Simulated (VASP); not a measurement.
## BeTe: equation of state with PBE

The system is BeTe.

```xyz
2
Lattice="0.0000 2.7700 2.7700 2.7700 0.0000 2.7700 2.7700 2.7700 0.0000" Properties=species:S:1:pos:R:3 pbc="T T T"
Te    4.1550    4.1550    4.1550
Be    0.0000    0.0000    0.0000
```

| Quantity | Value |
| --- | --- |
| Program | VASP 6.6.1 |
| Task | equation of state |
| Functional | PBE |
| Potentials or basis | VASP PAW PBE potentials, release 64 (Te, Be) |
| Cutoff | 520 eV |
| k mesh | 8 × 8 × 8 |
| Occupations | fermi-dirac, width 0.05 eV |
| Spin | no spin polarisation |
| Further INCAR settings | ALGO = Normal; EDIFF = 1e-07; NBANDS = 11 |

```
Equilibrium volume : 22.77 Å³/atom (rough: see the caveat)
Bulk modulus       : 57 GPa (rough)
```

Energy against volume, from the lowest point:
```tsv
volume (Å³/atom)	energy (meV/atom)
19.979	74.29
20.404	51.41
20.829	33.26
21.254	19.42
21.679	9.49
22.104	3.13
22.529	0.00
```

All runs of the series together: 81 s on 1 thread of Intel(R) Xeon(R) Platinum 8559C (Emerald Rapids), on a shared host.

Caveat: the minimum lies near or beyond the end of the volumes run. Spin-orbit coupling is left out, which matters for the levels of Te.
